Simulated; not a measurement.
Consider a crystal of InGaTe₂ in space group P4/mmm (No. 123), with In on 1b; Ga on 1a; Te on 2g.

All numbers below come from an electronic-structure code, DFT PBE, scalar-relativistic, plane waves, PAW. Cutoff 420 eV, Γ-centred mesh, Gaussian smearing, no spin polarisation.

The zero of energy is the elements' standard structures at the same level; no fitted shifts are applied.

Problem. Give the relaxed lattice parameters and positions.

Solution.

Space group P4/mmm (No. 123). a = 3.103 Å, b = 3.103 Å, c = 12.607 Å, α = 90.00°, β = 90.00°, γ = 90.00°
```json
{"atom": "In", "site": "1b", "symmetry": "4/mmm", "x": "0.0000", "y": "0.0000", "z": "0.5000"}
{"atom": "Ga", "site": "1a", "symmetry": "4/mmm", "x": "0.0000", "y": "0.0000", "z": "0.0000"}
{"atom": "Te", "site": "2g", "symmetry": "4mm", "x": "0.0000", "y": "0.0000", "z": "0.2439"}
```

Around In lie 4 In at 3.10 Å and 2 Te at 3.23 Å; Ga has 2 Te at 3.08 Å and 4 Ga at 3.10 Å; Te has 1 Ga at 3.08 Å, 4 Te at 3.10 Å and 1 In at 3.23 Å. Another local minimum with the same sites may exist.

Problem. Where does its energy lie, and is it a metal?

Solution. The energy over the elements is +0.06 eV/atom and the gap on the 14×14×4 mesh of the 4-atom cell is 0 eV (a metal). It can't be a ground state, since the elements alone are lower.

The last run used Gaussian smearing of 0.10 eV. Spin–orbit coupling, which can matter for Te, is left out. The reference form of Te is held partly by dispersion forces, which this level lacks. A structure relaxed within its symmetry needn't be a true minimum. Another cell of InGaTe2 relaxed alike, in I4/mcm (a Materials Project cell), lies 0.36 eV/atom lower, so this cell isn't the stable form at this level.

Wall-clock times, where recorded: PBE single point (4 atoms), 3.7 s; PBE cell relaxation (3 runs, 4 to 8 atoms), 70 s to 1.7 min each. They ran on one thread of Intel Xeon 6975P-C (Granite Rapids). Launch command: `dft run input.yaml --threads 1 --pin off --max-ram 2560MiB --backend cpu --events-out ev --progress --plain --runs-dir out`. Each time covers all that its run computed. The hosts were shared with other jobs. The program was a development build.
